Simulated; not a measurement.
Strain response of AgAu

Computed with DFT PBEsol, scalar-relativistic, plane waves, PAW. (420 eV cutoff, 18×18×10 k-mesh, Gaussian smearing of 0.10 eV, no spin polarisation)

Starting point, cell and atoms relaxed:

```xyz
2
Lattice="2.8703 0.0000 0.0000 -1.4351 2.4857 0.0000 0.0000 0.0000 4.7179" Properties=species:S:1:pos:R:3 pbc="T T T"
Ag    0.0000    0.0000    2.3589
Au    1.4351    0.8286    0.0000
```

Deformation: biaxial strain in the a-b plane, with the length and tilt of c and the atoms relaxed, all within the symmetry that the strain leaves. Energies are extrapolated to zero smearing.

Spin–orbit coupling is left out, which can shift energies with elements as heavy as these.

```csv
strain (%),ΔE (meV/atom),a (Å),b (Å),c (Å)
-4.5,54.6,2.741,2.741,4.959
-3.0,23.4,2.784,2.784,4.881
-1.5,5.9,2.827,2.827,4.794
+0.0,0.0,2.870,2.870,4.718
+1.5,4.6,2.913,2.913,4.650
+3.0,17.6,2.956,2.956,4.586
+4.5,38.3,2.999,2.999,4.529
```

Task: What stiffness (1/V) d²E/dε² at zero strain does a cubic fit over all points give?

Result: A cubic fit gives (1/V) d²E/dε² = 436 GPa at zero strain (twice the biaxial modulus).

Task: How does the free axis c answer a small strain?

Result: Between the innermost points its strain is -1.02 times the applied one.

Wall-clock times with 2 atoms in the input, where recorded: PBEsol single point, 12 s; PBEsol cell relaxation (6 runs), 27 to 38 s each. They ran on one thread (processor not recorded). Each time covers all that its run computed. The program was a development build.
